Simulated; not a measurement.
Crystal: Fe.

```xyz
1
Lattice="-1.4430 1.4430 1.4430 1.4430 -1.4430 1.4430 1.4430 1.4430 -1.4430" Properties=species:S:1:pos:R:3 pbc="T T T"
Fe    0.0000    0.0000    0.0000
```

Base run:

* Program: an electronic-structure code
* Functional: PBEsol
* Potentials or basis: built-in PAW
* Cutoff: 420 eV (not typed: the program's choice for these potentials)
* k mesh: 11 × 11 × 11
* Occupations: fermi-dirac, width 0.05 eV
* Spin: collinear spin, ferromagnetic start
* Starting moments: [6.0] μB
* Fixed moment: 6 μB

Its results: pressure 183.7 GPa; site moments Fe +5.01 μB.

The run is repeated on the same cell with these changes: fixed moment from 6 μB to 2.2 μB; moments at the start from [6.0] to [2.2]. What comes out?

Pressure -19.1 GPa; site moments Fe +2.25 μB.

Caveats: the total moment is fixed, so each spin has its own Fermi level; the PAW data sets come from PBE, with cores solved anew for the run's functional, which leaves a small shift of forces and pressure; the thresholds are loose for stress; the pressure on the cell as given is tens of GPa (some runs).

Of two timed runs behind this (PBEsol single point), the shorter needed 1.1 s of wall time and the longer 1.4 s, on 2 threads of Arm Neoverse V1. The hosts were shared with other jobs. The program was a development build.
